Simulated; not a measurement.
**In5CuTe8: the band gap up the ladder of functionals**

One table from this session's results is given with a row withheld; the runs are named, their logs left out.

Code: an electronic-structure code. PAW datasets, plane waves. Computed at 0 K without zero-point motion; spin polarisation is off.

### The cell

The cell was relaxed beforehand with r2SCAN.

It is monoclinic, C2 (No. 5); a = 8.843 Å, b = 12.527 Å, c = 8.837 Å, β = 90.1° in the conventional setting, 34.96 Å³ an atom. Around In lie 4 Te at 2.79–2.87 Å; around In lie 4 Te at 2.82 Å; around In lie 4 Te at 2.78–2.87 Å; around Cu lie 4 Te at 2.60 Å.

Structure file:

```xyz
14
Lattice="4.4216 -6.2633 -0.0003 4.4216 6.2633 -0.0003 -0.0099 0.0000 8.8368" Properties=species:S:1:pos:R:3 pbc="T T T"
In    4.4216   -0.1303   -0.0003
In    4.4167   -6.1418    4.4181
In    4.4167   -0.0061    4.4181
In    2.3123   -3.1336    2.1326
In    6.5210   -3.1336    6.7036
Cu    4.4216   -6.2517   -0.0003
Te    6.7978   -1.5784    0.1726
Te    2.1875   -1.7191    4.6253
Te    2.0355   -1.5784    8.6636
Te    6.6458   -1.7191    4.2109
Te    4.2040   -4.6767    6.7844
Te    4.2359    1.7145    2.1878
Te    4.6293   -4.6767    2.0518
Te    4.5974    1.7145    6.6484
```

Set-up of the first run:

input.yaml reads:

```yaml
crystal:
  lattice:
    - [4.4215970042, -6.2632892309, -0.0002779431]
    - [4.4215970042, 6.2632892309, -0.0002779431]
    - [-0.0098702108, 0.0, 8.8367582996]
  atoms:
    - { symbol: In, position: [0.5104003709, 0.4895996291, 0.0] }
    - { symbol: In, position: [0.9903038598, 0.0096961402, 0.5] }
    - { symbol: In, position: [0.5004842484, 0.4995157516, 0.5] }
    - { symbol: In, position: [0.5119044844, 0.0115853599, 0.2413535706] }
    - { symbol: In, position: [0.9884146401, 0.4880955156, 0.7586464294] }
    - { symbol: Cu, position: [0.9990744541, 0.0009255459, 0.0] }
    - { symbol: Te, position: [0.8947372681, 0.6427250893, 0.01958021] }
    - { symbol: Te, position: [0.3851816952, 0.1107169763, 0.5234351162] }
    - { symbol: Te, position: [0.3572749107, 0.1052627319, 0.98041979] }
    - { symbol: Te, position: [0.8892830237, 0.6148183048, 0.4765648838] }
    - { symbol: Te, position: [0.8495944314, 0.1029145964, 0.767782581] }
    - { symbol: Te, position: [0.3424110202, 0.6161508206, 0.2476117948] }
    - { symbol: Te, position: [0.8970854036, 0.1504055686, 0.232217419] }
    - { symbol: Te, position: [0.3838491794, 0.6575889798, 0.7523882052] }
kpoints:
  mp_grid: { grid: [4, 4, 4] }
  band_path:
    path:
      - [[0.0, 0.0, 0.0], [-0.5, 0.5, 3.124572359954e-18], [-0.5, 0.5, 0.5], [1.23154563178e-21, 1.432226502438e-21, 0.5], [0.0, 0.0, 0.0]]
      - [[-0.5, -3.886955495161e-17, 0.5], [0.0, 0.0, 0.0], [-0.5, -6.618682545562e-17, 3.517637962713e-17]]
    npoints: 10
hamiltonian:
  xc: pbe
scf:
  occupations: { method: fermi_dirac, width: 0.02 }
  n_extra_bands: 7
output:
  forces: true
  stress: true
  eigenvalues: true
```

Among the steps run: Band structure with PBE; Single point with r2SCAN; HSE06 at the same geometry; Single point with PBE+SOC; Single point with PBE0.

One table of the session follows, with a row left open; its other results are not shown here.

| level | gap (eV) |
| --- | --- |
| PBE | 0.25 |
| r2SCAN | 0.53 |
| HSE06 | 0.98 |
| PBE+SOC | 0.11 |
| PBE0 | ? |

**Question.** Estimate the row for PBE0.

The run gave: gap (eV): 1.62. In the column «gap (eV)» it is the highest.

Meshes: PBE 4×4×4, r2SCAN 4×4×4, HSE06 2×2×2, PBE+SOC 4×4×4, PBE0 2×2×2

What this shows: PBE+SOC gives the least gap, 0.11 eV, and PBE0 the largest, 1.62 eV. PBE reaches 25 % of the HSE06 value, and r2SCAN 55 %. PBE0 lies 0.64 eV above HSE06, which differs from it by screening the long-range exchange.

To keep in mind: Warnings in the runs' records: stress scf threshold loose, stress exchange threshold loose.

Time and hardware: 5 timed runs behind this (inputs of 14 atoms) took 13 s to 2.2 min of wall time each (median 17 s), on one NVIDIA H100 GPU, with 2 threads of AMD EPYC 7R13 (Zen 3). Of these: PBE band structure, 13 s; r2SCAN single point, 17 s; HSE06 single point, 2.2 min; PBE0 single point, 2.2 min. The times give a sense of scale, and aren't a controlled comparison. The hosts were shared with other jobs. The program was a development build.
